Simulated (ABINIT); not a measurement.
A run of ABINIT 10.8.3 (patched build):

The input run.abi:

```
pp_dirpath "./"
pseudos "Ta.GGA_PBE-JTH.xml, Ru.GGA_PBE-JTH.xml"

acell 3*1.0 Angstrom
rprim
     3.0530000000     0.0000000000     0.0000000000
     0.0000000000     3.0530000000     0.0000000000
     0.0000000000     0.0000000000     3.3890000000
ntypat 2
znucl 73 44
natom 2
typat 1 2
xred
     0.5018360000     0.5088510000     0.4846810000
     0.0010170000    -0.0066490000    -0.0035920000
chkprim 0
chksymtnons 0
tolsym 1.0e-6

ecut 19.0
pawecutdg 38.0

kptopt 1
ngkpt 9 9 8
nshiftk 1
shiftk 0.0 0.0 0.0

ixc 11

nband 19
occopt 3
tsmear 0.05 eV

nstep 100
tolvrs 1.0e-9

iomode 3
prtwf 0
prtden 0
prteig 0
prtebands 0
enunit 1
```

Potentials or basis: JTH PAW PBE v2.0.

The run is started by

```bash
$ abinit run.abi > log 2>&1
```

Hardware: 1 thread of Intel(R) Xeon(R) Processor @ 2.70GHz (shared host).

**Question.** How long does it take, and how much memory?

**Answer.** It took 3.8 min on 1 thread of Intel(R) Xeon(R) Processor @ 2.70GHz, on a shared host, peak memory 0.25 GiB. Counts: scf iterations 15, mpi ranks 1, k points 325, bands 19, plane waves 859.
